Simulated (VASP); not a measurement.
Te2Pd:

```
Pd Te
1.0
     4.02800    0.00000    0.00000
    -2.01400    3.48835    5.11800
     0.00000    0.00000   10.23600
Pd Te
2 4
Direct
  0.00000 0.00000 0.00000
  0.00000 0.00000 0.50000
  0.33333 0.66667 0.79167
  0.66667 0.33333 0.20833
  0.33333 0.66667 0.29167
  0.66667 0.33333 0.70833
```

Base run:

```yaml
Program: VASP 6.6.1
Functional: PBEsol
Potentials_or_basis: VASP PAW PBE potentials, release 64 (Pd, Te)
Cutoff: 450 eV
k_mesh: 7 × 7 × 4
Occupations: gaussian, width 0.05 eV
Spin: collinear spin, ferromagnetic start
Starting_moments: "[4.0, 4.0, 0.0, 0.0, 0.0, 0.0] μB"
```

Its results: band gap on the k mesh none (metal or under the smearing width); pressure 3.0 GPa; net moment 0.00 μB per cell; largest force 0.787 eV/Å.

Task: After a change of settings the same cell gave: band gap on the k mesh none (metal or under the smearing width); pressure 0.1 GPa; net moment 0.00 μB per cell; largest force 0.533 eV/Å. Which change was it?
A. k mesh from 7 × 7 × 4 to 10 × 10 × 6; hubbard terms from none to Pd d U = 2.5 eV
B. moments at the start from [4.0, 4.0, 0.0, 0.0, 0.0, 0.0] to [4.0, -4.0, 0.0, 0.0, 0.0, 0.0]
C. hubbard terms from none to Pd d U = 4.5 eV

Result: C.

Caveats: the PAW data sets were made with another functional, which shifts forces and pressure a little; the U is typed as a test and isn't derived for this compound (some runs).

Wall times with 6 atoms in the input: PBEsol single point (3 runs), 4.6 to 7.1 min each; PBEsol+U single point (3 runs), 6.6 to 24 min each. They ran on one MPI rank of Intel Xeon Platinum 8488C (Sapphire Rapids). Launch command: `mpirun -np 1 vasp_std > vasp.out`. Each time covers all that its run computed. The hosts were shared with other jobs, which can slow a run.
